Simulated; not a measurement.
MnAl: course of a relaxation

Level of theory: DFT PBEsol, scalar-relativistic, plane waves, PAW. Run with 420 eV cutoff, 16×16×12 k-mesh, Gaussian smearing of 0.10 eV, collinear spin.

What was changed: biaxial strain in the a-b plane, c and atoms relaxed: -2.0 %.

Input:

```yaml
crystal:
  lattice:
    - [2.6784689627, 0.0, 0.0]
    - [0.0, 2.6784689627, 0.0]
    - [0.0, 0.0, 3.4495151832]
  atoms:
    - { symbol: Mn, position: [0.5, 0.5, 0.5], spin: 2.43 }
    - { symbol: Al, position: [0.0, 0.0, 0.0] }
basis:
  ecutwfc: 420
kpoints:
  mp_grid: { grid: [16, 16, 12] }
hamiltonian:
  xc: pbesol
scf:
  occupations: { method: gaussian, width: 0.1 }
output:
  forces: true
  stress: true
  eigenvalues: true
  populations: true
magnetization:
  spin_polarized: true
relax:
  adjacent_minimum: "off"
  f_tol: 0.008
  max_steps: 40
  cell: { stress_tol: 0.05, fix: [a, b, gamma] }
```

F is the free energy. Steps run on the plane waves of an earlier cell, but the last one, and at times one on the way, on a freshly chosen basis, so a repeated geometry can differ a little in energy. The held parts of the cell keep their stress, so P needn't end at zero.

Steps:

| step | F − F(1) (eV) | largest force component (eV/Å) | V (Å³/atom) | P (GPa) |
| --- | --- | --- | --- | --- |
| 1 | 0.0000 | 0.000 | 12.374 | 5.15 |
| 2 | -0.0024 | 0.000 | 12.463 | 4.10 |
| 3 | -0.0036 | 0.000 | 12.582 | 2.75 |
| 4 | -0.0036 | 0.000 | 12.587 | 2.69 |
| 5 | -0.0038 | 0.000 | 12.587 | 2.71 |

Relaxed structure:

```xyz
2
Lattice="2.6785 0.0000 0.0000 0.0000 2.6785 0.0000 0.0000 0.0000 3.5090" Properties=species:S:1:pos:R:3 pbc="T T T"
Mn    1.3392    1.3392    1.7545
Al    0.0000    0.0000    0.0000
```

It takes space group P4/mmm (No. 123, tetragonal). Conventional cell: a = 2.678 Å, b = 2.678 Å, c = 3.509 Å, α = 90.00°, β = 90.00°, γ = 90.00°. Around Mn (site symmetry 4/mmm) lie 8 Al at 2.58 Å and 4 Mn at 2.68 Å. Al (site symmetry 4/mmm) has 8 Mn at 2.58 Å and 4 Al at 2.68 Å as nearest neighbours.

The run converged. The run took about 2.3 core-minutes.